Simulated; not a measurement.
## An input for Cu2O with Li replacing Cu

```yaml
crystal:
  lattice:
    - [8.52, 0.0, 0.0]
    - [0.0, 8.52, 0.0]
    - [0.0, 0.0, 8.52]
  atoms:
    - { symbol: Li, position: [0.125, 0.125, 0.125] }
    - { symbol: Cu, position: [0.125, 0.125, 0.625] }
    - { symbol: Cu, position: [0.125, 0.625, 0.125] }
    - { symbol: Cu, position: [0.125, 0.625, 0.625] }
    - { symbol: Cu, position: [0.625, 0.125, 0.125] }
    - { symbol: Cu, position: [0.625, 0.125, 0.625] }
    - { symbol: Cu, position: [0.625, 0.625, 0.125] }
    - { symbol: Cu, position: [0.625, 0.625, 0.625] }
    - { symbol: Cu, position: [0.125, 0.375, 0.375] }
    - { symbol: Cu, position: [0.125, 0.375, 0.875] }
    - { symbol: Cu, position: [0.125, 0.875, 0.375] }
    - { symbol: Cu, position: [0.125, 0.875, 0.875] }
    - { symbol: Cu, position: [0.625, 0.375, 0.375] }
    - { symbol: Cu, position: [0.625, 0.375, 0.875] }
    - { symbol: Cu, position: [0.625, 0.875, 0.375] }
    - { symbol: Cu, position: [0.625, 0.875, 0.875] }
    - { symbol: Cu, position: [0.375, 0.375, 0.125] }
    - { symbol: Cu, position: [0.375, 0.375, 0.625] }
    - { symbol: Cu, position: [0.375, 0.875, 0.125] }
    - { symbol: Cu, position: [0.375, 0.875, 0.625] }
    - { symbol: Cu, position: [0.875, 0.375, 0.125] }
    - { symbol: Cu, position: [0.875, 0.375, 0.625] }
    - { symbol: Cu, position: [0.875, 0.875, 0.125] }
    - { symbol: Cu, position: [0.875, 0.875, 0.625] }
    - { symbol: Cu, position: [0.375, 0.125, 0.375] }
    - { symbol: Cu, position: [0.375, 0.125, 0.875] }
    - { symbol: Cu, position: [0.375, 0.625, 0.375] }
    - { symbol: Cu, position: [0.375, 0.625, 0.875] }
    - { symbol: Cu, position: [0.875, 0.125, 0.375] }
    - { symbol: Cu, position: [0.875, 0.125, 0.875] }
    - { symbol: Cu, position: [0.875, 0.625, 0.375] }
    - { symbol: Cu, position: [0.875, 0.625, 0.875] }
    - { symbol: O, position: [0.0, 0.0, 0.0] }
    - { symbol: O, position: [0.0, 0.0, 0.5] }
    - { symbol: O, position: [0.0, 0.5, 0.0] }
    - { symbol: O, position: [0.0, 0.5, 0.5] }
    - { symbol: O, position: [0.5, 0.0, 0.0] }
    - { symbol: O, position: [0.5, 0.0, 0.5] }
    - { symbol: O, position: [0.5, 0.5, 0.0] }
    - { symbol: O, position: [0.5, 0.5, 0.5] }
    - { symbol: O, position: [0.25, 0.25, 0.25] }
    - { symbol: O, position: [0.25, 0.25, 0.75] }
    - { symbol: O, position: [0.25, 0.75, 0.25] }
    - { symbol: O, position: [0.25, 0.75, 0.75] }
    - { symbol: O, position: [0.75, 0.25, 0.25] }
    - { symbol: O, position: [0.75, 0.25, 0.75] }
    - { symbol: O, position: [0.75, 0.75, 0.25] }
    - { symbol: O, position: [0.75, 0.75, 0.75] }
kpoints:
  mp_grid: { grid: [2, 2, 2] }
scf:
  occupations: { method: fermi_dirac, width: 0.3 }
  n_extra_bands: 0
  max_iter: 60
hamiltonian:
  xc: pbe
  pseudopotentials: { kind: paw }
output:
  forces: true
  stress: true
  populations: true
  efg:
    quadrupole_moments_barn: { Li: -0.0401, Cu: -0.22, O: -0.02558 }
    contact_densities: true
```

```sh
dft run input.yaml --threads 4 --pin off --max-ram 8192MiB --backend cpu --events-out ev --progress --plain --runs-dir out
```

Question: Does this calculation finish, and if not, why?

Answer: The program refused the input. The input holds no extra empty bands under a smearing of 0.3 eV. The program says:

```
Error: inconsistent input (scf.n_extra_bands, scf.occupations.method): n_bands = 344 leaves no empty band above the 344 bands per channel that the deck's 688 electrons occupy, and the occupations search for the Fermi level (a smearing at a finite width, or tetrahedra): a level found among occupied bands alone can fill a metal as an insulator; raise scf.n_extra_bands until at least 345 bands are solved (omitted, it auto-derives to 437) (see scf.n_extra_bands in the input reference)
```

Against a sound input the change was `scf.n_extra_bands`: not typed → 0; `scf.occupations`: {method: fermi_dirac, width: 0.01} → {method: fermi_dirac, width: 0.3}; `scf.max_iter`: not typed → 60.

With the sound settings the run converges and gives V_zz (10²¹ V/m²) Li -0.52 (η 0.00), Cu2 -5.57 (η 0.05), Cu4 -5.44 (η 0.05), Cu8 -5.46 (η 0.00), Cu9 -5.59 (η 0.03), Cu10 -5.18 (η 0.30), among others; a site carries the number of its first atom in the input. The defect repeats with the cell of 48 atoms, so it feels its images: sites between two images don't show the values beside a lone defect, and zeros or small values of η there can come from the images' arrangement. Cu carries a gradient in the pure host already, so the values there aren't the defect's effect alone. Semilocal functionals underestimate gradients at Cu(I) with two or three neighbours, in Cu₂O by a fifth to nearly a half. With these PAW files V_zz is typically within 2 to 3 % of all-electron values, but misses above 10 % occur on Li. With a gap of 0.6 eV on this mesh, small gradients can still move by 0.1 × 10²¹ V/m² or more as the k-mesh gets denser. The neighbours have not yet relaxed around the defect (largest force 0.34 eV/Å), so a real crystal will differ.
